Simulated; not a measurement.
# Th2NiC2 (I4/mmm): zero-pressure volume and bulk modulus with PBE + D3(BJ)

One table from this session's results is given with a row withheld; the runs are named, their logs left out.

Program: an electronic-structure code. Level of theory: DFT PBE + D3(BJ), scalar-relativistic, plane waves, PAW. These are calculated values, not measurements.

13 further runs of the same task are left out: 13 set aside as unsound or not needed.

## Starting point

Symmetry: I4/mmm, No. 139, tetragonal system. The conventional cell has a = 3.772 Å, b = 3.772 Å, c = 12.300 Å, α = 90.00°, β = 90.00°, γ = 90.00°. Around C (site symmetry 4mm) lie 1 Ni at 1.92 Å and 5 Th at 2.44 to 2.67 Å. Ni (site symmetry 4/mmm) is surrounded by 2 C at 1.92 Å. Around Th (site symmetry 4mm) lie 5 C at 2.44 to 2.67 Å.

Coordinates:

```cif
data_structure
_symmetry_space_group_name_H-M 'P 1'
_symmetry_Int_Tables_number 1
_cell_length_a 6.7032
_cell_length_b 6.7032
_cell_length_c 6.7032
_cell_angle_alpha 147.320
_cell_angle_beta 147.320
_cell_angle_gamma 46.890
_cell_volume 87.48
loop_
_atom_site_label
_atom_site_type_symbol
_atom_site_fract_x
_atom_site_fract_y
_atom_site_fract_z
_atom_site_occupancy
C1 C 0.15594 0.15594 0.00000 1
C2 C 0.84406 0.84406 0.00000 1
Ni1 Ni 0.00000 0.00000 0.00000 1
Th1 Th 0.35399 0.35399 0.00000 1
Th2 Th 0.64601 0.64601 0.00000 1
```

This cell comes from an earlier session at PBE: 17.497 Å³/atom at 0.00 GPa, on a 8×8×8 mesh, no gap, no moment left.

Set-up of the first run:

Input file input.yaml:

```yaml
crystal:
  lattice:
    - [-1.8858469553, 1.8858469553, 6.149795685]
    - [1.8858469553, -1.8858469553, 6.149795685]
    - [1.8858469553, 1.8858469553, -6.149795685]
  atoms:
    - { symbol: C, position: [0.1559353857, 0.1559353857, 0.0] }
    - { symbol: C, position: [0.8440646143, 0.8440646143, 0.0] }
    - { symbol: Ni, position: [0.0, 0.0, 0.0], spin: 0.05 }
    - { symbol: Th, position: [0.3539913541, 0.3539913541, 0.0] }
    - { symbol: Th, position: [0.6460086459, 0.6460086459, 0.0] }
basis:
  ecutwfc: 420
  ecutrho_ratio: 4
kpoints:
  mp_grid: { grid: [8, 8, 8] }
hamiltonian:
  xc: pbe
  dispersion: d3bj
scf:
  occupations: { method: gaussian, width: 0.05 }
output:
  forces: true
  stress: true
  eigenvalues: true
  populations: true
magnetization:
  spin_polarized: true
relax:
  f_tol: 0.02
  max_steps: 40
  cell: { stress_tol: 0.2, fix: [volume] }
checkpoint:
  read: start.run
  write: ck
  compress: false
  write_wavefunctions: false
  write_every: 100000
```

start.run holds the state of a PBE run on this cell.

On the command line:

```bash
dft run input.yaml --threads 8 --pin off --max-ram 12288MiB --backend cpu --events-out ev --progress --plain --runs-dir out
```

Among the steps run: At the given cell; Stepping to 17.100 Å³/atom; Stepping to 17.039 Å³/atom; Volume × 0.98 of the new zero; Volume × 1.02 of the new zero; Volume × 1.04 of the new zero; Volume × 1.06 of the new zero.

One table of the session follows, with a row left open; its other results are not shown here.

```
volume (Å³/atom)  energy (meV/atom)  pressure (GPa)
          16.698               2.79            2.69
          17.039               0.00           -0.01
          17.379                  ?               ?
          17.720              10.70           -4.91
          18.061              23.45           -7.05
```

**Question.** Estimate the row for volume (Å³/atom) = 17.379.

Worked estimate for «energy (meV/atom)». A straight line through the neighbours (17.039, 0.00) and (17.720, 10.70) gives 0.00 + (10.70 − 0.00) × (17.379 − 17.039) / (17.720 − 17.039) = 5.34; a parabola fitted to 4 rows on both sides gives 2.76.

As computed: energy (meV/atom): 2.72; pressure (GPa): -2.57. In «energy (meV/atom)» the line misses by +2.62 and the parabola by +0.04.

volume (Å³/atom), energy (meV/atom) and a bar:
```
    16.70        2.8 ####
    17.04        0.0 
    17.38        2.7 ###
    17.72       10.7 ##############
    18.06       23.4 ##############################
```

To keep in mind: Spin–orbit coupling is left out, though the cell holds Th; in elements this heavy it can shift levels and gaps by tenths of an eV. Warnings in the runs' records: seeded moment not kept.

Time and hardware: 8 of the runs behind this (inputs of 5 atoms) needed 4.9 to 22 s of wall time each (median 18 s), on 8 threads of Arm Neoverse V2. For example: PBE fixed-volume relaxation, 14 s. The hosts were shared with other jobs. The program was a development build.
